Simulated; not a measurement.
# SrAsPt: properties at the relaxed cell

One table from this session's results is given with a row withheld; the runs are named, their logs left out.

Computed with an electronic-structure code (DFT PBE, scalar-relativistic, plane waves, PAW, unless a step's input says otherwise).

## The structure to begin with

The structure is hexagonal, space group P6_3/mmc (No. 194). The conventional cell has a = 4.298 Å, b = 4.298 Å, c = 9.072 Å, α = 90.00°, β = 90.00°, γ = 120.00°. Sr (site symmetry -3m) is surrounded by 6 As at 3.36 Å and 6 Pt at 3.36 Å. As (site symmetry -6m2) is surrounded by 3 Pt at 2.48 Å and 6 Sr at 3.36 Å. Pt (site symmetry -6m2) has 3 As at 2.48 Å as nearest neighbours.

Structure file:

```xyz
6
Lattice="4.2980 0.0000 0.0000 -2.1490 3.7222 0.0000 0.0000 0.0000 9.0715" Properties=species:S:1:pos:R:3 pbc="T T T"
Sr    0.0000    0.0000    4.5358
Sr    0.0000    0.0000    0.0000
As    0.0000    2.4815    6.8037
As    2.1490    1.2407    2.2679
Pt    0.0000    2.4815    2.2679
Pt    2.1490    1.2407    6.8037
```

It goes back to an entry of the Materials Project, which need not be the stable form.

It is the result of an earlier relaxation at this level (volume 24.19 Å³/atom; gap on the mesh: none (metal)).

Set-up of the first run:

Contents of input.yaml:

```yaml
crystal:
  lattice:
    - [4.2980018619, 0.0, 0.0]
    - [-2.1490009309, 3.7221787979, 0.0]
    - [0.0, 0.0, 9.0715428333]
  atoms:
    - { symbol: Sr, position: [0.0, 0.0, 0.5] }
    - { symbol: Sr, position: [0.0, 0.0, 0.0] }
    - { symbol: As, position: [0.3333333333, 0.6666666667, 0.75] }
    - { symbol: As, position: [0.6666666667, 0.3333333333, 0.25] }
    - { symbol: Pt, position: [0.3333333333, 0.6666666667, 0.25] }
    - { symbol: Pt, position: [0.6666666667, 0.3333333333, 0.75] }
basis:
  ecutwfc: 420
kpoints:
  mp_grid: { grid: [9, 9, 4] }
hamiltonian:
  xc: pbesol
scf:
  occupations: { method: gaussian, width: 0.1 }
output:
  forces: true
  stress: true
  eigenvalues: true
relax:
  adjacent_minimum: "off"
  f_tol: 0.005
  max_steps: 50
  cell: { stress_tol: 0.05 }
```

Run with:

```sh
$ dft run input.yaml --threads 2 --pin off --max-ram 5120MiB --backend cpu --events-out ev --progress --plain --runs-dir out
```

Steps of the session up to this table: The cell under PBEsol; The cell under PBE+D3(BJ); Relaxing with LDA; The cell under r2SCAN.

One table of the session follows, with a row left open; its other results are not shown here.

It belongs to the step «One structure, several functionals». 

| functional | a (Å) | b (Å) | c (Å) | volume (Å³/atom) |
| --- | --- | --- | --- | --- |
| PBE | 4.298 | 4.298 | 9.072 | 24.19 |
| PBEsol | 4.240 | 4.240 | 8.904 | 23.10 |
| PBE+D3(BJ) | ? | ? | ? | ? |
| LDA | 4.208 | 4.208 | 8.773 | 22.42 |
| r2SCAN | 4.264 | 4.264 | 9.022 | 23.68 |

Q: Estimate the row for PBE+D3(BJ) from the others.

**Answer.** a (Å): 4.264; b (Å): 4.264; c (Å): 8.817; volume (Å³/atom): 23.14.

Wall time of the runs with 6 atoms in the input, where recorded: PBE cell relaxation, 30 s; PBEsol cell relaxation, 35 s; PBE+D3(BJ) cell relaxation, 36 s; LDA cell relaxation, 38 s; r2SCAN cell relaxation, 60 s. They ran on 2 threads of Arm Neoverse V2. The times give a sense of scale, and aren't a controlled comparison. The hosts were shared with other jobs. The program was a development build.
